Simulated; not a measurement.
ZrSiS:

```
CELL_PARAMETERS angstrom
3.54400 0.00000 0.00000
0.00000 3.54400 0.00000
0.00000 0.00000 8.05500
ATOMIC_POSITIONS crystal
Zr 0.50000 0.00000 0.72750
Zr 0.00000 0.50000 0.27250
S 0.50000 0.00000 0.37800
S 0.00000 0.50000 0.62200
Si 0.50000 0.50000 0.00000
Si 0.00000 0.00000 0.00000
```

```yaml
Program: an electronic-structure code
Task: relaxation of cell and atoms
Functional: BLYP
Potentials_or_basis: built-in PAW
Cutoff: "420 eV (not typed: the program's choice for these potentials)"
k_mesh: 8 × 8 × 4
Occupations: fermi-dirac, width 0.05 eV
Spin: no spin polarisation
```

At the start: volume 16.86 Å³/atom.

Q: How do energy, volume and symmetry change on relaxing?

A: It ends after 8 steps and the volume is 18.09 Å³/atom (+7.3 %); space group P4/nmm (No. 129, to 0.05 Å).

Step by step:
| step | energy change (eV) | largest force (eV/Å) | volume (Å³) |
| --- | --- | --- | --- |
| 1 | 0.0000 | 0.3812 | 101.17 |
| 2 | -0.1583 | 0.2044 | 111.55 |
| 3 | -0.1907 | 0.1747 | 109.09 |
| 4 | -0.1961 | 0.1043 | 108.53 |
| 5 | -0.1970 | 0.0030 | 108.55 |
| 6 | -0.1989 | 0.0030 | 108.55 |
| 7 | -0.1989 | 0.0022 | 108.55 |
| 8 | -0.1989 | 0.0022 | 108.55 |

Final structure:
```
Zr S Si
1.0
     3.61054    0.00000    0.00000
     0.00000    3.61054    0.00000
     0.00000    0.00000    8.32698
Zr S Si
2 2 2
Direct
  0.50000 0.00000 0.73426
  0.00000 0.50000 0.26574
  0.50000 0.00000 0.37502
  0.00000 0.50000 0.62498
  0.50000 0.50000 0.00000
  0.00000 0.00000 0.00000
```

Caveat: the plane-wave basis is chosen anew once the cell has moved, so the energies of steps on either side of that aren't comparable; the PAW data sets come from PBE, with cores solved anew for the run's functional, which leaves a small shift of forces and pressure.

Timing: the BLYP cell relaxation behind this (6 atoms in its input) took 21 s on 2 threads of Intel Xeon 6975P-C (Granite Rapids), with a peak memory of 0.54 GiB. The command was `dft run input.yaml --threads 2 --pin off --max-ram 5632MiB --backend cpu --events-out ev --progress --plain --runs-dir out`. The host was shared, and the program was a development build.
